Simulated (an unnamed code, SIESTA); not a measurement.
Given: the input of a run of SIESTA 5.4.2 on Ti3Nb. The cell comes from a database or a generator and needn't be the stable form of this composition.

File Ti3Nb.fdf:

```
SystemName                      Ti3Nb
SystemLabel                     Ti3Nb
NumberOfSpecies                 2
NumberOfAtoms                   4
%block ChemicalSpeciesLabel
  1  41 Nb
  2  22 Ti
%endblock ChemicalSpeciesLabel

LatticeConstant                 1.0 Ang
%block LatticeVectors
    -1.9775710000     1.9775710000     4.4915120000
     1.9775710000    -1.9775710000     4.4915120000
     1.9775710000     1.9775710000    -4.4915120000
%endblock LatticeVectors
AtomicCoordinatesFormat         Fractional
%block AtomicCoordinatesAndAtomicSpecies
     0.0000000000     0.0000000000     0.0000000000  1  Nb
     0.5000000000     0.5000000000     0.0000000000  2  Ti
     0.2500000000     0.7500000000     0.5000000000  2  Ti
     0.7500000000     0.2500000000     0.5000000000  2  Ti
%endblock AtomicCoordinatesAndAtomicSpecies

%block kgrid.MonkhorstPack
    9   0   0  0.0
    0   9   0  0.0
    0   0   9  0.0
%endblock kgrid.MonkhorstPack
XC.Functional                   GGA
XC.Authors                      PBEsol
PAO.BasisSize                   DZP
PAO.EnergyShift                 0.003 Ry
Mesh.Cutoff                     800 Ry
OccupationFunction              FD
ElectronicTemperature           0.05 eV
MaxSCFIterations                120
SCF.MustConverge                false
SCF.Mixer.Method                Pulay
SCF.Mixer.Weight                0.25
SCF.Mixer.History               8
SCF.DM.Tolerance                5.0e-05
SCF.H.Tolerance                 1.0e-03 eV
WriteForces                     true
Charge.Mulliken                 end
%block PAO.Basis
  Nb 5
  n=4 0 2
    3.366 0.000
  n=5 0 2
    9.113 0.000
  n=4 1 2
    3.905 0.000
  n=5 1 1
    9.113
  n=4 2 2
    7.312 0.000
  Ti 5
  n=3 0 2
    3.151 0.000
  n=4 0 2
    8.703 0.000
  n=3 1 2
    3.568 0.000
  n=4 1 1
    8.703
  n=3 2 2
    6.267 0.000
%endblock PAO.Basis
```

Potentials or basis: PseudoDojo 0.4 standard (PBEsol files), converted to PSML, two zetas on semicore shells, DZP (energy shift 0.003 Ry; two zetas on semicore shells).

Run with:

```console
$ siesta < Ti3Nb.fdf > Ti3Nb.out 2>&1
```

Question: Translate it to the unnamed code. Potentials or basis there: all-electron LAPW, scalar-relativistic.

Answer: As run (cutoffs and basis follow the program's own potentials, and thresholds, step limits or extra output files can differ):

File input.yaml:

```yaml
crystal:
  lattice:
    - [-1.977571, 1.977571, 4.491512]
    - [1.977571, -1.977571, 4.491512]
    - [1.977571, 1.977571, -4.491512]
  atoms:
    - { symbol: Nb, position: [0.0, 0.0, 0.0] }
    - { symbol: Ti, position: [0.5, 0.5, 0.0] }
    - { symbol: Ti, position: [0.25, 0.75, 0.5] }
    - { symbol: Ti, position: [0.75, 0.25, 0.5] }
kpoints:
  mp_grid: { grid: [9, 9, 9] }
scf:
  occupations: { method: fermi_dirac, width: 0.05 }
hamiltonian:
  xc: pbesol
  pseudopotentials: { kind: all_electron, lapw: { basis_error: 0.001 } }
output:
  forces: true
  stress: true
  eigenvalues: true
  populations: true
```

Potentials or basis: all-electron LAPW, scalar-relativistic.

Command:

```bash
$ dft run input.yaml --threads 2 --pin off --max-ram 8192MiB --backend cpu --events-out ev --progress --plain --runs-dir out
```

Both were run:

|  | SIESTA | unnamed code |
| --- | --- | --- |
| Pressure | -4.3 GPa | -5.0 GPa |

Where the unnamed code's input types no cutoff or centring, it takes its own default and a Γ-centred mesh.

Pressure is positive in compression.

Wall times with 4 atoms in the input: PBEsol single point in the unnamed code, 34 s on 2 threads of Arm Neoverse V1. The hosts were shared, and the unnamed code was a development build.
